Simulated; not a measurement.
Y: other elements on the same sites

Level of theory: DFT r2SCAN, scalar-relativistic, plane waves, PAW. Run with 500 eV cutoff, 12×12×8 k-mesh, Gaussian smearing of 0.10 eV, no spin polarisation.

The relaxed crystal:

```cif
data_structure
_symmetry_space_group_name_H-M 'P6_3/mmc'
_symmetry_Int_Tables_number 194
_cell_length_a 3.6822
_cell_length_b 3.6822
_cell_length_c 5.6970
_cell_angle_alpha 90.000
_cell_angle_beta 90.000
_cell_angle_gamma 120.000
_cell_volume 66.89
loop_
_atom_site_label
_atom_site_type_symbol
_atom_site_symmetry_multiplicity
_atom_site_Wyckoff_symbol
_atom_site_fract_x
_atom_site_fract_y
_atom_site_fract_z
_atom_site_occupancy
Y1 Y 2 c 0.33333 0.66667 0.25000 1
```

Each substitution replaces an element on all its sites; cell and atoms are then relaxed within the symmetry of the start. The crystals needn't be the stable forms of their compositions. Lengths are those of the primitive cell. Mesh and smearing follow each crystal's size and gap, and collinear spin was kept, from parallel moments, in Fe alone; the others ran without spin polarisation.

With moments and this functional the run may sit in a state above the lowest one. Spin-orbit coupling is left out, which matters for the bands and energies of heavy elements.

```
formula V (Å³/atom) a (Å) b (Å) c (Å) gap (eV) space group moment (μB/cell)
      Y        33.45  3.682  3.682  5.697     metal P6_3/mmc (194)              0.00
```

One substitution gave 23.51 Å³/atom, a metal and a = 3.245 Å. Which?
A. Y→Zr
B. Y→Sc
C. Y→Fe
D. Y→Ga
E. Y→In
F. Y→Sb

A. Zr.

Run times: 7 of the runs behind this (r2SCAN cell relaxation; inputs of 2 atoms) needed 20 s to 2.7 min of wall time each (median 43 s), on one thread of Arm Neoverse V1 or Intel Xeon 6975P-C (Granite Rapids). Launch command: `dft run input.yaml --threads 1 --pin off --max-ram 2560MiB --backend cpu --events-out ev --progress --plain --runs-dir out`. The hosts were shared with other jobs. The program was a development build.
